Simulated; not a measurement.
## What strain does to RbO3I (R3m)

RbO3I (R3m) from a database of computed structures, relaxed with r2SCAN. It is trigonal, R3m (No. 160); a = 6.404 Å, c = 7.908 Å in the conventional setting, 18.72 Å³ an atom. Rb has 12 O at 3.09–3.40 Å; I has 3 O at 1.82 Å; O has 1 I at 1.82 Å and 4 Rb at 3.09–3.40 Å.

The axes x, y and z are those of this cell:
```
CELL_PARAMETERS angstrom
3.20191 1.84862 2.63606
-3.20191 1.84862 2.63606
0.00000 -3.69724 2.63606
ATOMIC_POSITIONS crystal
Rb 0.51326 0.51326 0.51326
I 0.00089 0.00089 0.00089
O 0.03697 0.60361 0.03697
O 0.03697 0.03697 0.60361
O 0.60361 0.03697 0.03697
```

Unstrained: With PBE the gap is 2.892 eV and direct, at T. With r2SCAN the gap is 3.234 eV and direct, at T. HSE06 gives a direct gap of 3.978 eV at T. Meshes: PBE 6×6×6, r2SCAN 6×6×6, HSE06 4×4×4. Strains are changes of length per length. After each strain the atoms were relaxed again with r2SCAN in this cell and within any symmetry left, so distortions that break it or need a larger cell weren't tested; points keep the names that they have in the unstrained zone. The values are computed, spin-unpolarised, and not measurements.

Changes of the least gap in eV (an overlap counts as a negative gap):
```json
{"strain": "uniaxial -3.45 % along x", "volume change (%)": "-3.5", "space group": "Cm", "PBE": "-0.244", "r2SCAN": "-0.257", "HSE06": "-0.282", "energy rise, r2SCAN (meV/atom)": "4.1"}
{"strain": "uniaxial -1.2 % along y", "volume change (%)": "-1.2", "space group": "Cm", "PBE": "-0.081", "r2SCAN": "-0.085", "HSE06": "-0.093", "energy rise, r2SCAN (meV/atom)": "0.5"}
{"strain": "epitaxial -3.59 % in the xy plane, free normal strain +3.86 %", "volume change (%)": "-3.5", "space group": "R3m", "PBE": "-0.413", "r2SCAN": "-0.435", "HSE06": "-0.463", "energy rise, r2SCAN (meV/atom)": "9.1"}
```

Uniaxial -3.45 % along x, other directions held. HSE06: the gap goes from 3.978 to 3.696 eV (-0.282 eV). Stress change with r2SCAN, compression positive: xx +2.12, yy +0.70, zz +0.68 GPa.

Uniaxial -1.2 % along y, other directions held. HSE06: the gap goes from 3.978 to 3.884 eV (-0.093 eV). Stress change with r2SCAN, compression positive: xx +0.21, yy +0.67, zz +0.22 GPa.

Epitaxial -3.59 % in the xy plane, free normal strain +3.86 %. HSE06: the gap goes from 3.978 to 3.514 eV (-0.463 eV). Stress change with r2SCAN, compression positive: xx +2.24, yy +2.24, zz 0.00 GPa.

Spin-orbit coupling is left out, which matters wherever the heavy atoms make up the band edges.

The meshes of the hybrids are coarse, so their gaps aren't converged to the digits shown.

Wall times with 5 atoms in the input: PBE single point (4 runs), 2.5 to 5.7 s each; r2SCAN single point (4 runs), 6.7 to 14 s each; HSE06 single point (4 runs), 45 to 65 s each. They ran on 4 threads of Arm Neoverse V2. Launch command: `dft run input.yaml --threads 4 --pin off --max-ram 4608MiB --backend cpu --events-out ev --progress --plain --runs-dir out`. Each time covers all that its run computed. The hosts were shared with other jobs. The program was a development build.
